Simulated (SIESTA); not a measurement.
## Ir2Ru3 in SIESTA: the effect of basis

Slab: Ir2Ru3, a slab with vacuum.

```
Ru Ir
1.0
     2.72491    0.00000    0.00000
    -1.36246    2.35984    0.00000
     0.00000    0.00000   23.66140
Ru Ir
3 2
Direct
  0.66667 0.33333 0.31697
  0.66667 0.33333 0.50000
  0.66667 0.33333 0.68303
  0.00000 0.00000 0.40849
  0.00000 0.00000 0.59151
```

Alike in all runs:

| Property | Result |
| --- | --- |
| Program | SIESTA 5.4.2 |
| Task | band structure |
| Functional | PBE |
| Potentials or basis | PseudoDojo 0.4 standard (PBE files) |
| Grid cutoff | 800 Ry |
| Energy shift | 0.003 Ry |
| k mesh | 11 × 11 × 1 |
| Occupations | fermi-dirac, width 0.05 eV |
| Spin | no spin polarisation |

| basis | largest force (eV/Å) |
| --- | --- |
| SZ | 0.17 |
| SZP | 0.26 |
| DZ | ? |
| DZP | 0.29 |
| DZDP | 0.38 |
| TZP | 0.38 |
| TZDP | 0.43 |

Task: What does the run with basis DZ give?

Result: Largest force 0.14 eV/Å.

Caveats: the basis has no polarisation orbitals (some runs).

Run times: 7 timed runs behind this (PBE band structure; inputs of 5 atoms) took 63 s to 5.8 min of wall time each (median 3.1 min), on one thread of Arm Neoverse V2. Launch command of the longest: `siesta Ir2Ru3.fdf > Ir2Ru3.out 2>&1`. The hosts were shared with other jobs.
